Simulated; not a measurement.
## Calculated electric field gradients for AlH₃O₃

The cell is a Materials Project structure (computed, not necessarily an observed phase).

Space group P-1 (No. 2); a = 5.0396, b = 5.0941, c = 5.3596 Å, α = 105.96°, β = 98.89°, γ = 119.00°.

```
site  Wyckoff  site symmetry       x       y       z
  Al       2i              1  0.1715  0.3340  0.0022
  H3       2i              1  0.5860  0.9139  0.7978
  H4       2i              1  0.0891  0.6309  0.4068
  H7       2i              1  0.6627  0.7820  0.4141
  O9       2i              1  0.2261  0.0965  0.2102
 O10       2i              1  0.0418  0.5243  0.7841
 O12       2i              1  0.4151  0.2666  0.7844
```

One atom of each set is listed.

Level of theory: DFT, r2SCAN, plane waves and PAW, scalar-relativistic, 500 eV cutoff, Γ-centred 6×6×5 k-points, Fermi–Dirac smearing 0.02 eV.

V_zz is the principal component of the electric field gradient with the largest magnitude, η = (V_xx − V_yy)/V_zz and C_Q = eQV_zz/h.

Al-27: I = 5/2, Q = 146.6 mb; 2H: I = 1, Q = 2.858 mb; 17O: I = 5/2, Q = -25.58 mb. Nuclear quadrupole moments: year-2017 set (Pyykkö).

| site | atoms | first shell | V_zz (10²¹ V/m²) | η | C_Q (MHz) |
| --- | --- | --- | --- | --- | --- |
| Al | 2 | 6 O at 1.90–1.94 Å | -0.44 | 0.50 | -1.55 |
| H3 | 2 | 1 O at 0.98 Å | 3.74 | 0.00 | 0.259 |
| H4 | 2 | 1 O at 0.97 Å; also 1 O at 2.25 Å | 4.00 | 0.03 | 0.276 |
| H7 | 2 | 1 O at 0.99 Å; also 1 O at 1.84 Å | 3.20 | 0.05 | 0.221 |
| O9 | 2 | 1 H at 0.98 Å, 2 Al at 1.94 Å; also 1 H at 1.84 Å | 11.64 | 0.29 | -7.20 |
| O10 | 2 | 1 H at 0.97 Å, 2 Al at 1.92–1.93 Å | 12.78 | 0.40 | -7.90 |
| O12 | 2 | 1 H at 0.99 Å, 2 Al at 1.90–1.91 Å | 10.91 | 0.50 | -6.75 |

At H3, H4 and H7 V_zz points along its bond to O (within 1°) in each case. At O9, O10 and O12 V_zz points along its shortest bond, to H (within 6°) in each case.

At this cell the r2SCAN pressure is -5 GPa, so with r2SCAN the cell would shrink if it were relaxed. The entry's cell may itself be off. The largest force is 0.5 eV/Å, so the atoms aren't at the calculated equilibrium and relaxing them would move these values. With these PAW files V_zz is typically within 2 to 3 % of all-electron values, but misses above 10 % occur on Al.

Hardware: 1 thread of Arm Neoverse V1 (aarch64; 8 cores open to the job, memory cap 2.5 GiB, no GPU), a shared host with a load of 0.4 a core. Wall time 63 s, CPU time 63 s, peak memory 0.81 GiB.
